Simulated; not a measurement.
## ZrH (P4_2/mmc)

Theory: DFT PBEsol, scalar-relativistic, plane waves, PAW.

Plane waves to 420 eV, a k mesh through Γ of 14×14×8 on the computed 4-atom cell and Gaussian smearing (0.10 eV); no spin polarisation.

The structure is relaxed at this level of theory with its symmetry kept. Whether it is the stable form of this composition wasn't checked.

```
Zr H
1.0
     3.19028    0.00000    0.00000
     0.00000    3.19028    0.00000
     0.00000    0.00000    4.99051
Zr H
2 2
Cartesian
  0.0000 1.5951 0.0000
  1.5951 0.0000 2.4953
  0.0000 0.0000 3.7429
  0.0000 0.0000 1.2476
```

* Space group: P4_2/mmc (No. 131)
* Volume per atom: 12.70 Å³
* Formation energy from the elements' standard states (uncorrected): -0.498 eV/atom
* Kohn–Sham band gap: none (metal)
* Density of states at the Fermi level: 2.07 states/eV per cell
* Löwdin character within 0.5 eV of the Fermi level: Zr 4d 88 %, unprojected 5 %
* Bulk modulus: 122 GPa
* Its pressure derivative: 3.7
* Bader charges (e): Zr (2 in the cell) 0.81, H (2 in the cell) -0.81

Time and hardware: 11 of the runs behind this (inputs of 2 to 4 atoms) took 1.2 to 47 s of wall time each (median 26 s), on 1 to 4 threads of Arm Neoverse V2 (where recorded). Some hosts were shared, so the times are rough. The program was a development build.
